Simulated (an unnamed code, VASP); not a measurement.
P: VASP beside the unnamed code

INCAR

```
SYSTEM = P
PREC     = Accurate       ! precision mode
ENCUT    = 600            ! plane-wave cutoff, eV
EDIFF    = 1E-7           ! SCF threshold, eV
ISMEAR   = 0              ! smearing method
SIGMA    = 0.05           ! smearing width, eV
LREAL    = .False.        ! projectors in reciprocal space
LASPH    = .True.         ! aspherical terms in the spheres
NELM     = 80             ! most SCF steps
ALGO     = Normal         ! electronic algorithm
ISIF     = 3              ! what is computed and relaxed
LWAVE    = .False.        ! write WAVECAR
LCHARG   = .False.        ! write CHGCAR
GGA      = RP             ! functional
IVDW     = 12             ! dispersion correction
IBRION   = 2              ! ionic algorithm
NSW      = 80             ! ionic steps
EDIFFG   = -0.02          ! ionic threshold
```

Contents of KPOINTS:

```
Automatic mesh
0
Gamma
  11 11 6
  0 0 0
```

The input POSCAR:

```
P
1.0
    2.4246941115      0.0000000000      0.0000000000
    0.0000000000      2.4385351442      0.0000000000
   -0.0203144631      0.0000000000      4.8524328982
P
2
Direct
    0.0000000300      0.0000000000      0.7494253600
    0.9999999700      0.0000000000      0.2505746400
```

input.yaml

```yaml
crystal:
  lattice:
    - [2.4246941115, 0.0, 0.0]
    - [0.0, 2.4385351442, 0.0]
    - [-0.0203144631, 0.0, 4.8524328982]
  atoms:
    - { symbol: P, position: [3.0e-08, 0.0, 0.74942536] }
    - { symbol: P, position: [0.99999997, 0.0, 0.25057464] }
kpoints:
  mp_grid: { grid: [11, 11, 6] }
scf:
  occupations: { method: gaussian, width: 0.05 }
hamiltonian:
  xc: rpbe
  dispersion: d3bj
  pseudopotentials: { kind: all_electron, lapw: { basis_error: 0.001 } }
output:
  forces: true
  stress: true
relax:
  f_tol: 0.02
  max_steps: 60
  cell: {}
```

This isn't the form of P at room conditions, which is orthorhombic.

Alike in both runs: task relaxation of cell and atoms; functional RPBE; dispersion D3(BJ); k mesh 11 × 11 × 6; occupations gaussian, width 0.05 eV; no spin polarisation.

|  | VASP | unnamed code |
| --- | --- | --- |
| version | VASP 6.6.1 | unnamed code |
| potentials or method | VASP PAW PBE potentials, release 64 (P) | all-electron LAPW, scalar-relativistic |
| plane-wave cutoff (eV) | 600 | see its input |

```csv
,VASP,unnamed code,unnamed code less VASP
relaxed volume (Å³/atom),12.01,12.12,+0.113
relaxed cell length with the largest relative difference (Å),2.280,2.288,+0.0078
energy change over the relaxation (meV/atom),-188,-173,+14.6
```

The unnamed code ran all-electron here, so the differences hold the error of VASP's frozen core and of both bases.

Caveats: the volume moved by over 15 %; the PAW data sets were made with another functional, which shifts forces and pressure a little (VASP); pairwise dispersion overbinds metals, which lowers pressure and volume (VASP).

Run times:

|  | VASP | unnamed code |
| --- | --- | --- |
| wall time | not given | 62 s |
| run on | 1 core | 1 thread |
| processor | Intel Xeon Platinum 8488C (Sapphire Rapids) | Arm Neoverse V1 |
| launch command | `mpirun -np 1 vasp_std > vasp.out` | `dft run input.yaml --threads 1 --pin off --max-ram 3072MiB --backend cpu --events-out ev --progress --plain --runs-dir out` |

Each run was timed once on a host shared with other jobs, which can slow it. The unnamed code's time covers its whole relaxation, of 7 steps. The unnamed code was a development build.
